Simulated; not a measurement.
## Calculated ¹⁸¹Ta NMR of the central transition for Ta2Sn2O7

Cell: a structure deposited in the COD, ions relaxed with r2SCAN at fixed cell.

```cif
data_Ta2Sn2O7
_symmetry_space_group_name_H-M 'Fd-3m:1'
_symmetry_Int_Tables_number 227
_cell_length_a 10.4700
_cell_length_b 10.4700
_cell_length_c 10.4700
_cell_angle_alpha 90.000
_cell_angle_beta 90.000
_cell_angle_gamma 90.000
loop_
_atom_site_label
_atom_site_type_symbol
_atom_site_symmetry_multiplicity
_atom_site_Wyckoff_symbol
_atom_site_fract_x
_atom_site_fract_y
_atom_site_fract_z
Ta Ta 16 d 0.1250 0.1250 0.6250
Sn Sn 16 c 0.6250 0.6250 0.1250
O9 O 8 a 0.5000 0.5000 0.0000
O11 O 48 f 0.1902 0.5000 0.0000
```

One atom of each set is listed; the run and its k-mesh use a cell of 22 atoms with edges of 7.40, 7.40, 7.40 Å.

All values are calculated (DFT, r2SCAN, plane waves and PAW, scalar-relativistic, 500 eV cutoff, Γ-centred 4×4×4 k-points, Fermi–Dirac smearing 0.01 eV), not measured.

¹⁸¹Ta has I = 7/2 and Q = 3170 mb (Pyykkö 2018); at 28.2 T its Larmor frequency is ν₀ = 145.6 MHz (from the bare nuclear moment; shielding lowers the observed one by a per cent or two). Only the quadrupole interaction is simulated: positions count from each site's isotropic chemical shift, and shift anisotropy, dipolar and J coupling are left out.

Simulated pattern of one Ta site (static powder, Gaussian broadening 100 kHz):

```csv
offset (kHz),height
-4767.9,0
-4521.6,3
-4275.4,100
-4029.2,54
-3782.9,40
-3536.7,34
-3290.4,30
-3044.2,27
-2797.9,25
-2551.7,24
-2305.4,23
-2059.2,22
-1812.9,22
-1566.7,21
-1320.4,21
-1074.2,21
-827.9,20
-581.7,20
-335.4,21
-89.2,20
157.1,16
403.3,16
649.6,17
895.8,18
1142.1,20
1388.3,21
1634.6,24
1880.8,28
2127.1,38
2373.3,71
2619.5,2
2865.8,0
```

Q: Which |C_Q| and η does the pattern imply?

A: The pattern spans 6793 kHz before broadening and its centre of gravity is at -1304 kHz, which fixes P_Q; the places of the horns and steps fix η. That gives P_Q = 273 MHz, |C_Q| = 273 MHz and η = 0.00. The sign of C_Q can't be read from the pattern.

An axis of threefold or higher order runs through Ta, so V_zz lies along it and η is zero.

At this cell the r2SCAN pressure is 8 GPa, so with r2SCAN the cell would grow if it were relaxed. Without spin–orbit coupling the gradients at and beside Ta can be off by some per cent, at some sites by more. With these PAW files V_zz is typically within 2 to 3 % of all-electron values, but misses above 10 % occur on Ta.

The relaxation (4 steps) took 92 s of wall time (5.8 min of CPU time) and 2 GiB at its peak, on 4 threads of Arm Neoverse N1 (aarch64; 36 cores open to the job, memory cap 8.0 GiB, no GPU), a shared host with a load of 0.9 a core.
